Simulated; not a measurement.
**Gd2SeO2: relaxation**

Input:

```yaml
crystal:
  lattice:
    - [3.82141296, 0.0, 0.0]
    - [-1.91070648, 3.30944426, 0.0]
    - [0.0, 0.0, 6.76270705]
  atoms:
    - { symbol: Se, position: [0.0, 0.0, 0.0] }
    - { symbol: O, position: [0.3333, 0.6667, 0.62] }
    - { symbol: O, position: [0.6667, 0.3333, 0.38] }
    - { symbol: Gd, position: [0.3333, 0.6667, 0.29] }
    - { symbol: Gd, position: [0.6667, 0.3333, 0.71] }
  symmetry: { detect: false, time_reversal: true }
kpoints:
  mp_grid: { grid: [7, 7, 4], shift: [0, 0, 0] }
magnetization:
  spin_polarized: true
scf:
  occupations: { method: fermi_dirac }
  lower_state_search: "off"
hamiltonian:
  pseudopotentials: { kind: paw }
  xc: pbe
  hubbard: { projectors: atomic, sites: [{ species: Gd, l: f, u_eff: 6.85 }] }
basis:
  ecutwfc: 420
  fft_grid_basis: typed
relax:
  max_steps: 80
  cell: { p_target: 0.0 }
  f_tol: 0.03
output:
  forces: true
  stress: true
  eigenvalues: true
  bader: true
  populations: true
  elf: true
  write_potential: true
  volumetric_format: npy
  dos:
    e_range: [-12, 8]
    de: 0.05
    projected: { site_lists: { Gd: [Gd], O: [O], Se: [Se] } }
checkpoint:
  read: saved_state
```

The command:

```bash
dft run input.yaml --threads 2 --pin off --max-ram 4096MiB --backend cpu --events-out ev --progress --plain --runs-dir out
```

Origin of the cell: a database entry, scaled a little.

The smearing width isn't typed, so it takes its default of 0.1 eV.

The saved state is a converged single point of the same cell, with its larger moments on Gd4 up, Gd5 down.

The program first moved the atoms by about 0.01 Å at random, to leave a saddle point that the symmetry would hold.

Steps («new basis» is an SCF on plane waves selected anew at the same cell):

```csv
step,ΔF (meV/atom),max force component (eV/Å),P (GPa),volume (Å³),SCF iterations,step was
1,0.0,0.616,10.58,85.53,6,accepted
2,-9.5,0.806,-6.12,98.05,11,accepted
3,-43.7,0.231,-0.92,92.74,8,accepted
4,-44.9,0.072,0.18,91.93,7,accepted
5,-45.2,0.017,0.03,91.98,5,accepted
6,-47.3,0.015,0.56,91.98,8,new basis
7,-47.4,0.021,0.00,92.42,5,accepted
8,-47.4,0.021,0.02,92.42,7,new basis
```

Step 1, with forces in eV/Å:

```xyz
5
Lattice="3.821 0.000 0.000 -1.911 3.309 0.000 0.000 0.000 6.763" Properties=species:S:1:pos:R:3:forces:R:3 pbc="T T T" step=1
Se    0.001   -0.010   -0.002    0.007    0.081    0.074
O     0.002    2.215    4.197    0.014   -0.047    0.616
O     1.907    1.111    2.573    0.052   -0.023   -0.596
Gd    0.001    2.213    1.969   -0.028   -0.019   -0.614
Gd    1.917    1.107    4.809   -0.045    0.009    0.520
```

Step 2, with forces in eV/Å:

```xyz
5
Lattice="4.007 -0.001 -0.001 -2.004 3.469 0.001 -0.002 0.000 7.052" Properties=species:S:1:pos:R:3:forces:R:3 pbc="T T T" step=2
Se    0.002    0.014    0.012   -0.001   -0.032   -0.063
O    -0.005    2.315    4.430    0.030   -0.002   -0.333
O     2.005    1.157    2.624   -0.005    0.009    0.424
Gd    0.004    2.314    2.106   -0.023    0.012   -0.806
Gd    2.001    1.157    4.954    0.000    0.014    0.777
```

Step 3, with forces in eV/Å:

```xyz
5
Lattice="3.932 0.000 0.001 -1.966 3.405 -0.001 0.002 0.000 6.927" Properties=species:S:1:pos:R:3:forces:R:3 pbc="T T T" step=3
Se    0.001    0.005    0.005    0.001   -0.009   -0.008
O     0.002    2.274    4.318    0.009   -0.008    0.231
O     1.966    1.139    2.616    0.015   -0.002   -0.205
Gd    0.002    2.273    2.008   -0.009    0.004    0.112
Gd    1.970    1.137    4.929   -0.015    0.014   -0.130
```

Step 4, with forces in eV/Å:

```xyz
5
Lattice="3.922 0.000 0.000 -1.961 3.397 0.000 0.000 0.000 6.901" Properties=species:S:1:pos:R:3:forces:R:3 pbc="T T T" step=4
Se    0.001    0.004    0.004    0.002   -0.002    0.004
O     0.000    2.269    4.318    0.009   -0.007    0.059
O     1.961    1.136    2.591    0.008   -0.002   -0.052
Gd    0.002    2.268    2.005   -0.009    0.002   -0.072
Gd    1.963    1.135    4.905   -0.010    0.009    0.060
```

Step 5, with forces in eV/Å:

```xyz
5
Lattice="3.916 0.000 0.000 -1.958 3.391 0.000 0.000 0.000 6.926" Properties=species:S:1:pos:R:3:forces:R:3 pbc="T T T" step=5
Se    0.001    0.004    0.004    0.000    0.000    0.000
O     0.001    2.265    4.338    0.001   -0.001    0.008
O     1.959    1.134    2.596    0.001    0.000   -0.007
Gd    0.001    2.265    2.009   -0.001    0.000   -0.017
Gd    1.959    1.134    4.925   -0.001    0.001    0.016
```

Step 6, with forces in eV/Å:

```xyz
5
Lattice="3.916 0.000 0.000 -1.958 3.391 0.000 0.000 0.000 6.926" Properties=species:S:1:pos:R:3:forces:R:3 pbc="T T T" step=6
Se    0.001    0.004    0.004    0.000    0.000    0.000
O     0.001    2.265    4.338    0.001   -0.001    0.007
O     1.959    1.134    2.596    0.001    0.000   -0.006
Gd    0.001    2.265    2.009   -0.001    0.000   -0.015
Gd    1.959    1.134    4.925   -0.001    0.001    0.014
```

Step 7, with forces in eV/Å:

```xyz
5
Lattice="3.922 0.000 0.000 -1.961 3.397 0.000 0.000 0.000 6.937" Properties=species:S:1:pos:R:3:forces:R:3 pbc="T T T" step=7
Se    0.001    0.004    0.004    0.000    0.000    0.000
O     0.001    2.268    4.344    0.000    0.000    0.005
O     1.962    1.136    2.601    0.000    0.000   -0.005
Gd    0.001    2.268    2.012    0.000    0.000    0.021
Gd    1.962    1.136    4.933    0.000    0.000   -0.021
```

Step 8, with forces in eV/Å:

```xyz
5
Lattice="3.922 0.000 0.000 -1.961 3.397 0.000 0.000 0.000 6.937" Properties=species:S:1:pos:R:3:forces:R:3 pbc="T T T" step=8
Se    0.001    0.004    0.004    0.000    0.000    0.000
O     0.001    2.268    4.344    0.000    0.000    0.005
O     1.962    1.136    2.601    0.000    0.000   -0.005
Gd    0.001    2.268    2.012    0.000    0.000    0.021
Gd    1.962    1.136    4.933    0.000    0.000   -0.021
```

* Free energy lowered by: 47.4 meV/atom
* Volume change: 8.06 %
* Final pressure: 0.02 GPa
* Relaxation steps listed: 8
* Site moments at the end (small spheres, which read low): Gd4 +6.9, Gd5 -6.9 μB
* Total moment: 0.00 μB

Caveats: no spin-orbit coupling, though heavy elements are present; the displaced walk ended near the symmetry of the start; the magnetic state was chosen at the start cell and may not be the lowest after relaxing; the program displaced the start to leave a saddle point.

Time: 5.1 min on 2 threads of Intel(R) Xeon(R) Platinum 8488C (Sapphire Rapids), with other jobs on the host, peak memory 1 GiB, from a saved density.
